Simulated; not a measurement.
## YSi2Pd2: hydrostatic pressure series

Theory: DFT PBEsol, scalar-relativistic, plane waves, PAW. (420 eV cutoff, 12×12×12 k-mesh, Gaussian smearing of 0.10 eV, no spin polarisation)

Reference structure (relaxed):

```xyz
5
Lattice="-2.0491 2.0491 4.9505 2.0491 -2.0491 4.9505 2.0491 2.0491 -4.9505" Properties=species:S:1:pos:R:3 pbc="T T T"
Y     0.0000    0.0000    0.0000
Si    0.0000    0.0000    3.7920
Si    0.0000    0.0000    6.1090
Pd    0.0000    2.0491    2.4752
Pd    2.0491    0.0000    2.4752
```

Cell and atoms are relaxed at each pressure within the symmetry of the start, at zero temperature, so transitions that lower the symmetry aren't seen. The k-mesh given is that at zero pressure and may differ at others. a, b and c are the lengths of the cell vectors above. ΔH is E + PV over the energy at zero pressure.

| P (GPa) | V (Å³/atom) | V/V0 | a (Å) | b (Å) | c (Å) | α (°) | β (°) | γ (°) | ΔH (eV/atom) |
| --- | --- | --- | --- | --- | --- | --- | --- | --- | --- |
| -2 | 16.87 | 1.015 | 5.755 | 5.755 | 5.755 | 138.0 | 138.0 | 60.9 | -0.209 |
| 0 | 16.63 | 1.000 | 5.736 | 5.736 | 5.736 | 138.1 | 138.1 | 60.7 | 0.000 |
| 2 | 16.40 | 0.987 | 5.720 | 5.720 | 5.720 | 138.3 | 138.3 | 60.5 | 0.206 |
| 5 | 16.09 | 0.968 | 5.700 | 5.700 | 5.700 | 138.5 | 138.5 | 60.1 | 0.510 |
| 10 | ? | ? | ? | ? | ? | ? | ? | ? | ? |
| 20 | 14.90 | 0.896 | 5.609 | 5.609 | 5.609 | 139.2 | 139.2 | 59.0 | 1.957 |
| 40 | ? | ? | ? | ? | ? | ? | ? | ? | ? |

(1) What stands in the row for 10 GPa?

(2) What stands in the row for 40 GPa?

Answers

(1) V 15.64 Å³/atom; V/V0 0.941; a 5.666 Å; b 5.666 Å; c 5.666 Å; α 138.8 °; β 138.8 °; γ 59.7 °; ΔH 1.005 eV/atom.

(2) V 13.81 Å³/atom; V/V0 0.830; a 5.527 Å; b 5.527 Å; c 5.527 Å; α 140.0 °; β 140.0 °; γ 57.8 °; ΔH 3.745 eV/atom.

Cost: 7 of the runs behind this (inputs of 5 atoms) took 2 to 3.9 min of wall time each (median 3.7 min), on one thread of Arm Neoverse N1 or Arm Neoverse V2. Among them: PBEsol cell relaxation, 2 min. Launch command: `dft run input.yaml --threads 1 --pin off --max-ram 2560MiB --backend cpu --events-out ev --progress --plain --runs-dir out`. The hosts were shared, and the program was a development build.
